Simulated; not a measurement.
Input for the program (plane-wave DFT), HC:

```yaml
crystal:
  lattice:
    - [2.5281676507, 0.0, 0.0]
    - [-1.2640838253, 2.1894574105, 0.0]
    - [0.0, 0.0, 4.8734453]
  atoms:
    - { symbol: H, position: [0.3333333333, 0.6666666667, 0.77382808] }
    - { symbol: H, position: [0.6666666667, 0.3333333333, 0.22617192] }
    - { symbol: C, position: [0.3333333333, 0.6666666667, 0.54708427] }
    - { symbol: C, position: [0.6666666667, 0.3333333333, 0.45291573] }
  symmetry: { detect: true }
basis:
  ecutwfc: 420
kpoints:
  mp_grid: { grid: [12, 12, 6] }
hamiltonian:
  xc: pbesol
scf:
  occupations: { method: gaussian, width: 0.1 }
output:
  forces: true
  stress: true
  eigenvalues: true
```

Command:

```bash
dft run input.yaml --threads 1 --pin off --max-ram 1331MiB --backend cpu --events-out ev --progress --plain --runs-dir out
```

Output, shortened (HF is the Harris–Foulkes energy, dr2 the density residual in eV):

```text
Pseudopotential: H, paw, valence charge 1, recommended cutoff 420 eV (normal)
Pseudopotential: C, paw, valence charge 4, recommended cutoff 420 eV (normal)
Crystal: 4 atoms, lattice volume = 26.976 Å³
Basis set: ecut = 420 eV, 527 PW (Γ), exchange–correlation on 36×36×72 points (8 copies of the dense FFT grid, shifted against one another)
Bands: 9, of which v1, the nominal top of the filled ones, is band 5 counted from 1 (4 counted from 0)
Symmetry: 12 space group operations
Space group: P-3m1 (ITA 164), of the structure as read, at distance tolerance 3.0e-5 Å
k-points: 100 of 864
PAW frozen core: C, regenerated for the run's functional, and the local potential with it (the file was generated under x = pbe(κ = 0.804, μ = 0.2195), c = pbe(β = 0.0667))
Initial density: superposition of atomic densities, corrected by the library's trained network
SCF iter   1: HF=-525.190129 eV  Δρ=5.45e-3  dr2=7.81e-3
SCF iter   2: HF=-525.190821 eV  Δρ=2.64e-3  dr2=1.16e-3
SCF iter   3: HF=-525.191844 eV  Δρ=5.83e-4  dr2=1.26e-4
SCF iter   4: HF=-525.191942 eV  Δρ=1.70e-4  dr2=5.06e-6
SCF iter   5: HF=-525.191955 eV  Δρ=1.53e-5  dr2=5.08e-8
SCF iter   6: F=-525.191955 eV  HF=-525.191955 eV  Δρ=1.93e-6  dr2=3.41e-10
SCF 1 converged in 6 iterations: F = -525.191955 eV  dr2 = 3.41e-10
SCF converged after 6 iterations
Free energy (F): -525.191955 eV
E sigma→0 (E₀):  -525.191955 eV
Fermi energy:    4.988628 eV
--- Forces (eV/Å), atoms counted from 1 ---
  atom   1  H      0.00000000     0.00000000     0.28769803
  atom   2  H     -0.00000000    -0.00000000    -0.28769803
  atom   3  C     -0.00000000     0.00000000    -0.36535339
  atom   4  C      0.00000000    -0.00000000     0.36535339
--- Stress (GPa, compression-positive) ---
       -1.128501      -0.000000       0.000000
       -0.000000      -1.128501      -0.000000
        0.000000      -0.000000       3.597863
  P = ⅓ Tr σ = 0.4470 GPa (4.470 kbar)
```

These settings were drawn at random to show what each does; none of the numbers is a converged property of the crystal.

Wall times with 4 atoms in the input: PBE single point, 1 s; PBEsol single point, 1.1 s. They ran on one thread (processor not recorded). Each time covers all that its run computed. The program was a development build.
